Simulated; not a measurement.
**Al₃Cu: how the free axis answers a strain**

Al₃Cu, P4/mmm, a = 2.803 Å, c = 7.676 Å. The structure is a Materials Project entry; whether it is the stable form wasn't checked. The program: PBE, PAW, 420 eV, Γ-centred 18×18×8 mesh on 4 atoms, Gaussian smearing 0.10 eV; no spin polarisation. Series: uniaxial strain along c, with a, b and atoms relaxed; x is the strain in per cent. y is the change of a in per cent of 2.803 Å.

| x (%) | y (%) |
| --- | --- |
| -3.0 | 0.73 |
| -2.0 | 0.47 |
| -1.0 | 0.20 |
| 0.0 | 0.00 |
| 1.0 | ? |
| 2.0 | -0.34 |
| 3.0 | -0.49 |

Fit y = c1 x + c2 x² to the other rows, say what c1 measures, and predict the missing y.

Least squares on the rows shown. y = −0.2025 x + 0.01373 x². So −c1 = 0.203 is Poisson's ratio for this pair of axes. At x = 1.0 the fit asked for gives -0.19 %. The run gave -0.20 %, so the fit is 0.01 % too high, within the rms miss on the fitted rows (0.01 %).

Time and hardware: 7 of the runs behind this (inputs of 4 atoms) needed 6.7 to 33 s of wall time each (median 30 s), on one thread of Intel Xeon 6975P-C (Granite Rapids). The hosts were shared with other jobs. The program was a development build.
